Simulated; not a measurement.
# SrAlSi: energy over the lattice constants a and c, part 3 of 3

A grid of calculations on SrAlSi (P-6m2, No. 187; 3 atoms in the cell), to see where the energy is lowest and how it rises around there.

DFT PBEsol, scalar-relativistic, plane waves, PAW.

**14. The map**

49 points were computed. Energies in meV/atom, from the relaxed crystal:

```
lattice constant c (Å) ↓, lattice constant a (and b) (Å) →  3.945  4.044  4.143  4.242  4.341  4.440  4.539
                                                     4.868    157     67     21     12     33     77    140
                                                     4.790    158     65     17      5     24     67    128
                                                     4.713    163     66     15      1     18     59    119
                                                     4.636    170     71     17      0     14     53    111
                                                     4.559    182     79     21      2     13     50    107
                                                     4.481    199     91     30      7     15     50    104
                                                     4.404    220    107     42     15     21     53    105
```

The pressure (GPa) at each point:

```csv
"lattice constant c (Å) ↓, lattice constant a (and b) (Å) →",3.945,4.044,4.143,4.242,4.341,4.440,4.539
4.868,11.1,5.8,1.6,−1.7,−4.2,−6.1,−7.4
4.790,12.1,6.6,2.3,−1.2,−3.8,−5.8,−7.2
4.713,13.2,7.5,3.0,−0.6,−3.4,−5.4,−6.9
4.636,14.3,8.5,3.8,0.0,−2.9,−5.0,−6.6
4.559,15.6,9.5,4.6,0.7,−2.3,−4.6,−6.3
4.481,17.0,10.7,5.5,1.5,−1.7,−4.1,−5.9
4.404,18.6,11.9,6.6,2.3,−1.0,−3.6,−5.5
```

**15. What came out**

The summary covers parts 1 to 3. Changes of volume or cell count from the first structure of part 1.

```
                                                               quantity                                                                              value
                                                           relaxed cell         a = 4.242 Å, b = 4.242 Å, c = 4.636 Å, α = 90.00°, β = 90.00°, γ = 120.00°
                                                   space group (0.01 Å)                                                                    P-6m2 (No. 187)
                                                                 volume                                                                      24.08 Å³/atom
formation energy (elements from runs with the same settings, not shown)                                                                      -0.42 eV/atom
                                                           lowest point                                                     (4.242 Å, 4.636 Å), 0 meV/atom
                                                 highest computed point                                  (3.945 Å, 4.404 Å), 220 meV/atom above the lowest
                                                         pressure (GPa)  −7.4 at (4.539 Å, 4.868 Å) to 18.6 at (3.945 Å, 4.404 Å); 0.0 at the lowest point
                                                    time for all points                                                    15 min on 1 thread, shared host
```

What this shows: Relaxation lowered the volume by 3.4 %. The shape changed too: the edges of the input's cell moved by -0.2, -0.2, -3.0 %. The lowest computed point is at (4.242 Å, 4.636 Å), which is the relaxed crystal itself. No other kind of well shows on this grid. The highest computed point, (3.945 Å, 4.404 Å), lies 220 meV/atom above the lowest. Round the minimum the valley is somewhat tilted: raising lattice constant a (and b) shifts the best value of lattice constant c downwards (coupling k₁₂/√(k₁₁k₂₂) about 0.3).

Hardware for the timed run behind this: one thread of Arm Neoverse N1. The machine was shared with other jobs. The program was a development build.
